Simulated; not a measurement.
Structure: Hg2MoO4 (C2/c) from a database structure, at its r2SCAN+rVV10 minimum. The symmetry is C2/c (No. 15, monoclinic); a = 8.695 Å, b = 11.554 Å, c = 4.886 Å, β = 114.5° in the conventional setting, 15.95 Å³ an atom. Hg is surrounded by 2 O at 2.16–2.51 Å; Mo is surrounded by 6 O at 1.74–2.27 Å; O is surrounded by 1 Mo at 1.74 Å and 1 Hg at 2.51 Å; O is surrounded by 2 Mo at 1.89–2.27 Å and 1 Hg at 2.16 Å.

3 runs of a PAW code on this cell differ in the functional (and in the settings that go with it). Levels are in eV from each run's valence top; v1 is the last filled band, c1 the first empty one.

Run A, mean stress +1.4 GPa (compression positive):
```tsv
point	v5	v3	v1	c1	c2	c3
Γ	-1.27	-1.18	-0.69	2.68	2.86	2.93
A	-1.46	-1.15	-0.69	2.35	2.35	3.10
I₂	-1.59	-1.25	-0.70	2.03	2.03	3.07
M₂	-1.66	-1.23	-0.71	1.99	1.99	3.08
Y	-1.60	-1.36	-0.17	2.82	2.84	2.87
L₂	-1.62	-1.23	-0.46	2.38	2.64	3.09
```

Run B, mean stress 0.0 GPa (compression positive):
```tsv
point	v5	v3	v1	c1	c2	c3
Γ	-1.72	-1.61	-0.61	3.28	3.49	3.61
A	-1.92	-1.56	-0.81	2.96	2.96	3.73
I₂	-2.02	-1.67	-0.83	2.61	2.61	3.71
M₂	-2.09	-1.66	-0.84	2.56	2.56	3.72
Y	-2.04	-1.81	-0.14	3.42	3.47	3.50
L₂	-2.00	-1.66	-0.57	2.95	3.23	3.72
```

Run C, mean stress -0.1 GPa (compression positive):
```tsv
point	v5	v3	v1	c1	c2	c3
Γ	-1.80	-1.69	-0.64	3.96	4.17	4.29
A	-2.00	-1.64	-0.86	3.62	3.62	4.41
I₂	-2.10	-1.75	-0.87	3.26	3.26	4.39
M₂	-2.18	-1.74	-0.88	3.22	3.22	4.41
Y	-2.12	-1.89	-0.17	4.11	4.14	4.18
L₂	-2.08	-1.73	-0.61	3.61	3.90	4.40
```

Q: Match the runs to r2SCAN, HSE06, PBE0.

A: A is r2SCAN, B is HSE06, C is PBE0. In order of the gap: r2SCAN 1.91, HSE06 2.50, PBE0 3.15 eV.

(Simulation; spin polarisation is off.)

Spin-orbit coupling is left out; in compounds of Pb, Bi, Tl or Hg it can lower a gap by up to about 1 eV, split its edges or invert the bands.

The stress of a hybrid is loosely converged in these runs.

The meshes of the hybrids are coarse, so their gaps aren't converged to the digits shown.

Run times: 6 timed runs behind this (inputs of 14 atoms) took 6.8 to 98 s of wall time each (median 58 s), on one NVIDIA H100 GPU, with 2 threads of AMD EPYC 7R13 (Zen 3). Of these: r2SCAN single point, 6.8 s; PBE band structure, 7.7 s; r2SCAN+rVV10 relaxation, 39 s; HSE06 single point, 77 s; PBE0 single point, 98 s. This isn't a like-for-like benchmark. The hosts were shared with other jobs. The program was a development build.
